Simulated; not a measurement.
## Two states of YbNi5

```xyz
6
Lattice="4.9023 0.0000 0.0000 -2.4511 4.2455 0.0000 0.0000 0.0000 4.0072" Properties=species:S:1:pos:R:3 pbc="T T T"
Ni    2.4511    0.0000    2.0036
Ni    1.2256    2.1227    2.0036
Ni   -1.2256    2.1227    2.0036
Yb    0.0000    0.0000    0.0000
Ni   -0.0002    2.8305    0.0000
Ni    2.4509    1.4150    0.0000
```

The numbers come from plane-wave PAW DFT: PBE, 420 eV, 6×6×6 Γ-centred k points, fermi-dirac occupations (width 0.0492 eV). Nothing was relaxed.

State A: no moments (no spin polarisation). State B: Ni1 up, Ni2 up, Ni3 up, Yb4 up, Ni5 up, Ni6 up (collinear spin).

Compare the two self-consistent states.

State B is lower by 13.2 meV an atom at zero smearing; in free energy at this smearing B lies -10.2 meV an atom from A.

```json
{"state": "A", "free energy (meV/atom)": "10.2", "largest moment in a small sphere (μB)": "0.00", "net moment (μB/cell)": "0.00", "gap on mesh (eV)": "metal", "pressure (GPa)": "-3.4", "largest force (eV/Å)": "0.00"}
{"state": "B", "free energy (meV/atom)": "0.0", "largest moment in a small sphere (μB)": "0.45", "net moment (μB/cell)": "2.22", "gap on mesh (eV)": "metal", "pressure (GPa)": "-2.9", "largest force (eV/Å)": "0.00"}
```

Origin: a database entry at a rescaled volume. Caveats: f shells without a U or exact exchange are poorly placed.

Timing: of two timed runs behind this (inputs of 6 atoms), the shorter took 91 s of wall time and the longer 4.6 min, on one thread (processor not recorded). The program was a development build.
